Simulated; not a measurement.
The calculation used DFT PBE, scalar-relativistic, plane waves, PAW. Settings: cutoff 420 eV, Γ-centred meshes spaced at most about 0.3 Å⁻¹, and about 0.25 Å⁻¹ or finer for metals (2π included), Gaussian smearing. No spin polarisation.

These are static total energies at zero pressure.

Question: Order these relaxed structures of GeP3 by energy, lowest first, with the energy over the lowest of them.
A.

Space group Cmcm (No. 63). a = 9.231 Å, b = 11.093 Å, c = 4.100 Å, α = 90.00°, β = 90.00°, γ = 90.00°
```json
{"atom": "Ge", "site": "4c", "symmetry": "m2m", "x": "0.5000", "y": "0.8432", "z": "0.2500"}
{"atom": "P", "site": "4c", "symmetry": "m2m", "x": "0.5000", "y": "0.3024", "z": "0.2500"}
{"atom": "P", "site": "8g", "symmetry": "..m", "x": "0.6205", "y": "0.6455", "z": "0.2500"}
```

B.

Space group P6_3/mmc (No. 194). a = 6.961 Å, b = 6.961 Å, c = 8.798 Å, α = 90.00°, β = 90.00°, γ = 120.00°
| atom | site | symmetry | x | y | z |
| --- | --- | --- | --- | --- | --- |
| Ge | 4f | 3m. | 0.3333 | 0.6667 | 0.5895 |
| P | 12k | .m. | 0.1634 | 0.3269 | 0.4412 |

C.

Space group P6_3/mmc (No. 194). a = 4.481 Å, b = 4.481 Å, c = 9.598 Å, α = 90.00°, β = 90.00°, γ = 120.00°
| atom | site | symmetry | x | y | z |
| --- | --- | --- | --- | --- | --- |
| Ge | 2c | -6m2 | 0.3333 | 0.6667 | 0.2500 |
| P | 2b | -6m2 | 0.0000 | 0.0000 | 0.2500 |
| P | 4f | 3m. | 0.3333 | 0.6667 | 0.6373 |

Answer: B (0 meV/atom), A (346 meV/atom), C (583 meV/atom). Counting P atoms around Ge (those within 1.25 times the shortest such distance or 1.15 times the sum of covalent radii): B has Ge 3; A has Ge 4; C has Ge 9. B holds P–P units of three or more atoms (shortest 2.23 Å); A holds P–P chains (shortest 2.22 Å); C holds P–P pairs (shortest 2.16 Å). All come from invented guesses. The lowest form computed isn't among them: it has space group R-3m (No. 166), 18.4 Å³/atom, is reached from a cell as deposited in COD and lies 85 meV/atom below the best shown. Even the lowest of the cells shown lies +0.08 eV/atom against the elements.

No dispersion correction is applied, so the spacing and binding between layers, chains or molecules are poorly described (Cmcm, P6_3/mmc at 20.9 Å³/atom), and this can change margins and order among such cells. Cells relaxed within their symmetry can be saddle points. Some types were kept out of the candidates beforehand, so the set may lack a known form.
